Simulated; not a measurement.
The calculation used an electronic-structure code, DFT PBE, scalar-relativistic, plane waves, PAW. Settings: cutoff 420 eV, Γ-centred meshes spaced at most about 0.3 Å⁻¹, and about 0.25 Å⁻¹ or finer for metals (2π included), Gaussian smearing. No spin polarisation.

Each guess is relaxed in cell and atoms at zero pressure, on a coarse mesh first where it starts far from rest and then on a converged one. The steps can't lower the symmetry of the start, but it can rise. Energies are static (0 K, no zero-point motion).

This guess for SnO isn't its lowest structure:

```cif
data_structure
_symmetry_space_group_name_H-M 'P-6m2'
_symmetry_Int_Tables_number 187
_cell_length_a 4.2219
_cell_length_b 4.2219
_cell_length_c 5.4561
_cell_angle_alpha 90.000
_cell_angle_beta 90.000
_cell_angle_gamma 120.000
_cell_volume 84.22
loop_
_atom_site_label
_atom_site_type_symbol
_atom_site_symmetry_multiplicity
_atom_site_Wyckoff_symbol
_atom_site_fract_x
_atom_site_fract_y
_atom_site_fract_z
_atom_site_occupancy
Sn1 Sn 2 g 0.00000 0.00000 0.72965 1
O1 O 2 h 0.33333 0.66667 0.75531 1
```

**Question.** Where does the relaxation end?

**Answer.** P-6m2 at 21.1 Å³/atom → P-6m2 at 19.0 Å³/atom. Conventional cell: a = 3.785 Å, c = 3.056 Å. Sn is surrounded by 3 O at 2.19 Å; O is surrounded by 3 Sn at 2.19 Å.

```yaml
crystal:
  lattice:
    - [3.78484, 0.00000, 0.00000]
    - [-1.89242, 3.27776, 0.00000]
    - [0.00000, 0.00000, 3.05634]
  atoms:
    - { symbol: Sn, position: [0.00000, 0.00000, 0.50000] }
    - { symbol: O, position: [0.33333, 0.66667, 0.50000] }
```

**Question.** How far does this end lie above the lowest form of SnO relaxed in the same way, and what is that form?

**Answer.** It lies 0.40 eV/atom above the lowest of the 10 forms computed, a structure that the Crystallography Open Database (COD) lists, of the litharge type. Space group P4/nmm (No. 129), tetragonal, a = 3.868 Å, c = 5.070 Å. Sn is surrounded by 4 O at 2.25 Å; O has 4 Sn at 2.25 Å and 4 O at 2.73 Å. That form has 19.0 Å³/atom and a gap of 0.50 eV on its mesh; the guess's end has none. Counting O atoms around Sn (those within 1.25 times the shortest such distance or 1.15 times the sum of covalent radii, 1.27 where that leaves under three), the guess's end has Sn 3 and the lowest form has Sn 4.

Weakly bound directions are ill-defined at this level, which has no dispersion term (P4/nmm), and this can change margins and order among such cells. Kohn–Sham gaps at this level usually fall short of measured ones. The zero gap of P-6m2 may come from the functional, which often closes small gaps. Some types were kept out of the candidates beforehand, so the set may lack a known form.

The guess flattens into planar Sn–O sheets stacked directly atop one another, well above litharge-type SnO. Both forms have 19.0 Å³/atom, so packing density doesn't explain the 0.40 eV/atom penalty; the Sn(II) lone pair probably does. In litharge, Sn sits to one side of its four O neighbours, which lets Sn 5p mix into the antibonding Sn 5s–O 2p states and directs the lone pair into the space between layers. In the flat sheet, the mirror plane through Sn forbids on-site mixing of 5s with the out-of-plane 5p orbital, so this stabilisation is lost. The shorter Sn–O bonds, 2.19 against 2.25 Å, fit the lower coordination and don't signal a more stable solid. Sn atoms also repeat along the stack every 3.056 Å, close enough for direct Sn–Sn overlap to broaden the bands and contribute to the missing gap. The starting symmetry allowed adjacent sheets to pucker only in opposite directions, so the flat end point isn't shown to resist puckering in the same direction.
